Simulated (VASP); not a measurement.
A run of VASP 6.6.1 is set up as follows.

The input INCAR:

```
SYSTEM = YN
ALGO = Fast
EDIFF = 1E-6
ENCUT = 520
GGA = PS
ISIF = 2
ISMEAR = 0
LASPH = .True.
LCHARG = .False.
LREAL = .False.
LWAVE = .False.
NBANDS = 24
NELM = 100
PREC = Accurate
SIGMA = 0.05
```

The input KPOINTS:

```
k-points
0
Gamma
  12 12 8
  0 0 0
```

Contents of POSCAR:

```
YN
1.0
    4.3500920612      0.0000000000      0.0000000000
   -2.1750460306      3.7672902338      0.0000000000
    0.0000000000      0.0000000000      4.8647108929
Y N
2 2
Direct
    0.3333333300      0.6666666700      0.7500000000
    0.6666666700      0.3333333300      0.2500000000
    0.3333333300      0.6666666700      0.2500000000
    0.6666666700      0.3333333300      0.7500000000
```

Potentials or basis: VASP PAW PBE potentials, release 64 (Y_sv, N).

The run is started by

```console
$ cat potpaw_PBE.64/Y_sv/POTCAR potpaw_PBE.64/N/POTCAR > POTCAR
$ mpirun -np 1 vasp_std > vasp.out
```

What does it give for the pressure?

-15.1 GPa.

Predict the band gap on the k mesh.

0.73 eV, indirect (least direct gap 0.97 eV).

Stress tensor (GPa, compression positive):
```
-17.20   0.00   0.00
  0.00 -17.20   0.00
  0.00   0.00 -10.77
```

Caveat: so large a pressure means that the cell lies far from this level's equilibrium, or that cutoff or potentials fall short; the potentials were made for another functional, which shifts forces and pressure. A k mesh can miss the band edges.

Cost: the PBEsol single point behind this (4 atoms in its input) took 2.6 min (wall time) on one MPI rank of Intel Xeon 6975P-C (Granite Rapids). The host was shared with other jobs.
